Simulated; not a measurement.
# Property card for KSr3

All numbers below come from DFT r2SCAN, scalar-relativistic, plane waves, PAW.

Settings: cutoff 500 eV, Γ-centred mesh 8×8×8 on the computed 4-atom cell, Gaussian smearing of 0.10 eV; no spin polarisation.

The structure is relaxed at this level of theory with its symmetry kept. Whether it is the stable form of this composition wasn't checked.

```cif
data_structure
_symmetry_space_group_name_H-M 'P 1'
_symmetry_Int_Tables_number 1
_cell_length_a 6.2137
_cell_length_b 6.2137
_cell_length_c 6.2137
_cell_angle_alpha 90.000
_cell_angle_beta 90.000
_cell_angle_gamma 90.000
_cell_volume 239.91
loop_
_atom_site_label
_atom_site_type_symbol
_atom_site_fract_x
_atom_site_fract_y
_atom_site_fract_z
_atom_site_occupancy
K1 K 0.00000 0.00000 0.00000 1
Sr1 Sr 0.50000 0.00000 0.50000 1
Sr2 Sr 0.00000 0.50000 0.50000 1
Sr3 Sr 0.50000 0.50000 0.00000 1
```

* Space group: Pm-3m (No. 221)
* Volume per atom: 59.98 Å³
* Formation energy from the elements' standard states (uncorrected): +0.109 eV/atom
* Generalised Kohn–Sham band gap: none (metal)
* Density of states at the Fermi level: 4.70 states/eV per cell
* Bulk modulus: 9.3 GPa
* Its pressure derivative: 3.2
* Bader charges (e): K (1 in the cell) 0.55, Sr (3 in the cell) -0.18

Timing: 8 of the runs behind this took 7.4 to 93 s of wall time each (median 25 s), on one thread (processor not recorded). Of these: r2SCAN single point (5 runs), 25 to 92 s each; r2SCAN cell relaxation, 93 s. This isn't a like-for-like benchmark. The program was a development build.
